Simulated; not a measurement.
# GaP: pressure against volume

GaP, P6_3mc, a = 3.881 Å, c = 6.394 Å. This isn't the usual stable structure of the compound. The program: PBE, PAW, 420 eV, Γ-centred 9×9×4 mesh on 4 atoms, Gaussian smearing 0.02 eV; no spin polarisation. Shape and atoms are relaxed at each volume; pressure is positive in compression.

| V (Å³/atom) | P (GPa) |
| --- | --- |
| 18.349 | ? |
| 18.975 | 8.97 |
| 19.600 | 5.49 |
| 20.226 | 2.54 |
| 20.851 | 0.04 |
| 21.477 | -2.08 |
| 22.102 | -3.87 |
| 22.936 | -5.83 |

Take V0 = 20.851 Å³/atom, count pressures from its P0 = 0.04 GPa, fit the third-order Birch–Murnaghan form to the other rows, and predict the missing pressure.

With the Eulerian strain f = ½[(V0/V)^(2/3) − 1] and y = (P − P0)/[3f(1 + 2f)^(5/2)], the form is the line y = B0 + 1.5 B0 (B0′ − 4) f. Rows (f, y): 0.03244, 78.4; 0.02106, 77.8; 0.01025, 77.3; -0.00976, 76.1; -0.01905, 75.4; -0.03078, 74.5. Means f = 0.0006933, y = 76.583; Σ(Δf)² = 0.003004, ΣΔfΔy = 0.1833; the slope is their ratio. y = 76.54 + 61.02 f GPa, so B0 = 76.5 GPa and B0′ = 4 + 2 × (61.02)/(3 × 76.54) = 4.53. At V = 18.349, f = 0.04448, y = 79.25 and P = 13.13 GPa. The run gave 13.07 GPa, so the fit is 0.06 GPa too high, a small miss on the scale of the series.

Wall time of the runs with 4 atoms in the input, where recorded: PBE fixed-volume relaxation (7 runs), 15 to 22 s each; PBE cell relaxation, 29 s. They ran on one thread of Arm Neoverse V2. The times give a sense of scale, and aren't a controlled comparison. The hosts were shared, so the times are rough. The program was a development build.
